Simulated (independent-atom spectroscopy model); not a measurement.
## Cu₂GeS₃: neutron scattering length density

Material: Cu₂GeS₃, density 4.491 g/cm³ (from a DFT-relaxed cell). Computed from tabulated neutron scattering lengths and cross sections; absorption goes as the wavelength, and magnetic scattering is left out.

Wavelength 0.5 Å.

```
Scattering length density                                : 2.94 × 10⁻⁶ Å⁻²
Critical q                                               : 0.0122 Å⁻¹
Absorption coefficient                                   : 0.0289 cm⁻¹
Incoherent coefficient                                   : 0.0119 cm⁻¹
N × coherent cross section (no crystal structure)        : 0.242 cm⁻¹
1/e length, absorption and incoherent                    : 245 mm
X-ray scattering length density at Cu Kα (rₑNΣf₁, Henke) : 34.5 × 10⁻⁶ Å⁻²
```
